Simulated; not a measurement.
## AlCu₃ under pressure: fit and missing row

AlCu₃, Fm-3m, a = 5.854 Å. The structure is a Materials Project entry; whether it is the stable form wasn't checked. The program: PBE, PAW, 420 eV, Γ-centred 12×12×12 mesh on 4 atoms, Gaussian smearing 0.10 eV; no spin polarisation. Cell and atoms are relaxed at each pressure, and no other structure is tried, so the rows at high pressure may lie past a change of phase.

| V (Å³/atom) | P (GPa) |
| --- | --- |
| ? | 40.00 |
| 11.179 | 20.00 |
| 11.755 | 10.00 |
| 12.109 | 5.05 |
| 12.358 | 2.00 |
| 12.541 | -0.01 |
| 12.737 | -2.00 |

Question: Take V0 = 12.541 Å³/atom, count pressures from its P0 = -0.01 GPa, fit the third-order Birch–Murnaghan form to the other rows, and predict the missing volume.

Answer: With the Eulerian strain f = ½[(V0/V)^(2/3) − 1] and y = (P − P0)/[3f(1 + 2f)^(5/2)], the form is the line y = B0 + 1.5 B0 (B0′ − 4) f. Rows (f, y): 0.03983, 138.3; 0.02205, 135.8; 0.01182, 134.6; 0.00492, 132.9; -0.00514, 132.4. Means f = 0.01470, y = 134.80; Σ(Δf)² = 0.001183, ΣΔfΔy = 0.1621; the slope is their ratio. y = 132.8 + 137.0 f GPa, so B0 = 132.8 GPa and B0′ = 4 + 2 × (137.0)/(3 × 132.8) = 4.69. P = 40.00 GPa is met at f = 0.06817 (y = 142.14), so V = V0 (1 + 2f)^(−3/2) = 10.353 Å³/atom. The run gave 10.353 Å³/atom, the same to the digits shown. The form still works here, 91 % of the fitted range beyond its end.

The mesh isn't the same in all rows (12×12×12, 14×14×14).

Cost: 7 of the runs behind this (inputs of 4 atoms) took 19 to 33 s of wall time each (median 26 s), on one thread of Arm Neoverse V2 or Intel Xeon 6975P-C (Granite Rapids). For example: PBE cell relaxation, 19 s. Launch command: `dft run input.yaml --threads 1 --pin off --max-ram 2560MiB --backend cpu --events-out ev --progress --plain --runs-dir out`. The hosts were shared, so the times are rough. The program was a development build.
